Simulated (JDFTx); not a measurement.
# AlP under changes of volume

One of the cells (20.246 Å³/atom); the others are scaled copies at fixed shape and fractional positions:

```xyz
2
Lattice="0.0000 2.7255 2.7255 2.7255 0.0000 2.7255 2.7255 2.7255 0.0000" Properties=species:S:1:pos:R:3 pbc="T T T"
P     4.0882    4.0882    4.0882
Al    0.0000    0.0000    0.0000
```

```yaml
Program: JDFTx 1.7.0 (patched build)
Functional: LDA
Potentials_or_basis: PseudoDojo-SR-LDA-0.4.1-standard
Cutoff: 653 eV
Density_cutoff: 5225 eV
k_mesh: 8 × 8 × 8
Occupations: fermi-dirac, width 0.05 eV
Spin: no spin polarisation
```

```tsv
volume (Å³/atom)	energy over the lowest point (meV/atom)	pressure (GPa)	gap on the mesh (eV)
19.031	13.30	4.8	1.32
19.436	4.01	2.6	1.37
19.841	0.00	0.6	1.41
20.246	0.74	-1.2	1.44
20.651	?	?	?
21.056	14.64	-4.2	1.52
21.461	27.01	-5.5	1.55
```

**Question.** What does the run at 20.651 Å³/atom give?

**Answer.** Energy over the lowest point 5.76 meV/atom; pressure -2.8 GPa; gap on the mesh 1.48 eV.

Worked out: A Birch-Murnaghan fit of order 3 (a polynomial in V^(-2/3)) to the other rows has its minimum at 19.98 Å³/atom with B0 = V·E''(V) = 89 GPa and B' = 4.1. It gives 5.76 meV/atom at 20.651 Å³/atom, against the run's 5.76, and -dE/dV = -2.8 GPa, against -2.8. A straight line through the other rows of the gap, of slope 1.89 eV per unit of ln V, gives 1.48 eV, against the run's 1.48.

Energies are extrapolated to zero smearing.

A mesh can miss the band edges.

Timing: 7 timed runs behind this (LDA equation of state; inputs of 2 atoms) took 15 to 28 s of wall time each (median 23 s), on one thread of Intel Xeon Platinum 8488C (Sapphire Rapids). Launch command: `jdftx -c 1 -i AlP.in -o AlP.out`. The hosts were shared, so the times are rough.
